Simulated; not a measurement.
# How MgO converges under different mixers and occupations

We look at MgO: an experimental structure (space group Fm-3m), with 2 atoms per cell. Source: COD entry 9006784, which need not be the ambient phase.

```
CELL_PARAMETERS angstrom
0.00000 2.10655 2.10655
2.10655 0.00000 2.10655
2.10655 2.10655 0.00000
ATOMIC_POSITIONS crystal
Mg 0.00000 0.00000 0.00000
O 0.50000 0.50000 0.50000
```

Numbers behind element symbols give the atom's place in this list.

Computed with DFT, r2SCAN, PAW, plane waves, scalar-relativistic.

```
Plane-wave cutoff : 500 eV
k-point mesh      : 8×8×8 (Γ-centred)
Occupations       : Fermi–Dirac smearing, 0.1 eV
Valence electrons : 16
Spin              : off
```

The starting density is a sum of atomic densities corrected by a trained network, so it is already close to self-consistency.

Gaps of semilocal functionals run low against measured ones.

Launched as:
```sh
dft run input.yaml --threads 2 --pin off --max-ram 5120MiB --backend cpu --events-out ev --progress --plain --runs-dir out
```

Machine: 2 threads of Intel(R) Xeon(R) Platinum 8259CL CPU @ 2.50GHz (Skylake/Cascade Lake) (shared host).

Each row changes the named settings. The search for lower states is off throughout, and rows that name a mixer don't switch to direct minimisation unless they say so. “A, then B” is a new run with the settings A changed by B. Counts include iterations that the program adds to test a close or to solve more bands, and some failed runs stop two short of their limit.

| settings | iteration limit | outcome | wall time (s) | result against the default run |
| --- | --- | --- | --- | --- |
| default SCF settings | default | converged in 6 iterations | 1.1 | reference |
| Fermi–Dirac width 0.0005 eV, no switch to direct minimisation | 50 | converged in 6 iterations | 1.1 | free energy unchanged, zero-width estimate unchanged |
| linear mixing, β 0.4, Kerker | 50 | converged in 20 iterations | 1.8 | the same free energy |
| 1 band beyond the filled ones | 50 | converged in 6 iterations | 1.1 | the same free energy |
| iteration limit 5 | 5 | converged in 5 iterations | 1.1 | the same free energy |
| Broyden, β 0.3, history 2, no preconditioner | 50 | converged in 7 iterations | 1.1 | the same free energy |
| density-residual threshold 1e-11 eV | default | converged in 8 iterations | 1.2 | the same free energy |
| Fermi–Dirac smearing, width 0.15 eV | 50 | converged in 6 iterations | 1.1 | free energy unchanged, zero-width estimate unchanged |
| MSR1 mixing, preconditioner Kerker | 50 | converged in 6 iterations | 1 | the same free energy |

With the default settings (MSR1 mixing, preconditioner none) the run converges, with a gap of 5.62 eV on the k-mesh. At the default threshold and band count the same state takes 5 iterations at best (“iteration limit 5”) and 20 at worst (“linear mixing, β 0.4, Kerker”). All runs converged.
